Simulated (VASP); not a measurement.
A run of VASP 6.6.1 is set up as follows.

The input POSCAR:

```
TiNi
1.0
    2.9880661300      0.0000000000      0.0000000000
    0.0000000000      2.9880661300      0.0000000000
    0.0000000000      0.0000000000      2.9880661300
Ni Ti
1 1
Direct
    0.0000000000      0.0000000000      0.0000000000
    0.5000000000      0.5000000000      0.5000000000
```

The input INCAR.step1:

```
SYSTEM = TiNi
  PREC = Accurate
  ENCUT = 520
  EDIFF = 1E-7
  ISMEAR = -1
  SIGMA = 0.05
  LREAL = .FALSE.
  LASPH = .TRUE.
  NELM = 120
  ALGO = Normal
  ISIF = 2
  LWAVE = .FALSE.
  LCHARG = .TRUE.
  ISPIN = 2
  MAGMOM = 1 -1
  LMAXMIX = 4
  LDAU = .TRUE.
  LDAUTYPE = 2
  LDAUL = 2 2
  LDAUU = 8 8
  LDAUJ = 0 0
  LDAUPRINT = 1
  GGA = PE
  NBANDS = 22
```

KPOINTS.step1

```
Automatic mesh
0
G
  7 7 7
  0 0 0
```

INCAR.step2

```
SYSTEM = TiNi
  PREC = Accurate
  ENCUT = 520
  EDIFF = 1E-7
  ISMEAR = -5
  SIGMA = 0.05
  LREAL = .FALSE.
  LASPH = .TRUE.
  NELM = 120
  ALGO = Normal
  ISIF = 2
  LWAVE = .FALSE.
  LCHARG = .FALSE.
  ISPIN = 2
  MAGMOM = 1 -1
  LORBIT = 11
  LMAXMIX = 4
  LDAU = .TRUE.
  LDAUTYPE = 2
  LDAUL = 2 2
  LDAUU = 8 8
  LDAUJ = 0 0
  LDAUPRINT = 1
  GGA = PE
  NBANDS = 22
  NEDOS = 2001
  ICHARG = 11
```

Contents of KPOINTS.step2:

```
Automatic mesh
0
G
  11 11 11
  0 0 0
```

Potentials or basis: VASP PAW PBE potentials, release 64 (Ni, Ti_sv).

Launch:

```sh
$ cat potpaw_PBE.64/Ni/POTCAR potpaw_PBE.64/Ti_sv/POTCAR > POTCAR
$ cp INCAR.step1 INCAR
$ cp KPOINTS.step1 KPOINTS
$ mpirun -np 1 vasp_std > vasp.out
$ cp INCAR.step2 INCAR
$ cp KPOINTS.step2 KPOINTS
$ mpirun -np 1 vasp_std > vasp.out
```

**Question.** Predict the net moment.

**Answer.** 0.70 μB per cell.

**Question.** Estimate the site moments.

**Answer.** Ni +0.03; Ti +0.55 μB.

Eigenvalues of the final occupation matrices:
```
    site  spin  trace               eigenvalues
site 1 d     1   4.44  0.87 0.87 0.87 0.92 0.92
site 1 d     2   4.45  0.88 0.88 0.90 0.90 0.90
site 2 d     1   1.01  0.16 0.16 0.23 0.23 0.23
site 2 d     2   0.49  0.05 0.05 0.13 0.13 0.13
```

Caveat: the U is typed as a test and isn't derived for this compound. The state reached can hang on the start; a lower one may exist.

Cost: the VASP run behind this (2 atoms in its input) took 60 s on one MPI rank of Intel Xeon Platinum 8375C (Ice Lake). The host was shared, so the time is rough.
